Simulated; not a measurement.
**PdRh: the effect of functional**

PdRh:

```xyz
2
Lattice="1.3511 0.7800 4.4035 -1.3511 0.7800 4.4035 0.0000 -1.5601 4.4035" Properties=species:S:1:pos:R:3 pbc="T T T"
Pd    0.0000    0.0000    0.0000
Rh    0.0000    0.0000    6.6052
```

The cell comes from a database or a generator and needn't be the stable form of this composition.

The cell isn't the ideal one: volume scaled by 0.94.

Alike in all runs:

| Quantity | Value |
| --- | --- |
| Program | unnamed code |
| Task | single point |
| Potentials or basis | built-in PAW |
| k mesh | 11 × 11 × 11 |
| Occupations | fermi-dirac, width 0.05 eV |
| Spin | no spin polarisation |

```tsv
functional	cutoff	pressure (GPa)
LDA	420 eV (not typed: the program's choice for these potentials)	-4.4
PBEsol	420 eV (not typed: the program's choice for these potentials)	?
r2SCAN	500 eV (not typed: the program's choice for these potentials)	6.6
```

Problem. What does the run with functional PBEsol give?

Solution. Pressure 1.8 GPa.

Caveats: the PAW data sets come from PBE, with cores solved anew for the run's functional, which leaves a small shift of forces and pressure.

Wall-clock times with 2 atoms in the input: LDA single point, 5.5 s; PBEsol single point, 5.6 s; r2SCAN single point, 7.6 s. They ran on one thread of Intel Xeon at 2.3 GHz. Each time covers all that its run computed. The hosts were shared with other jobs. The program was a development build.
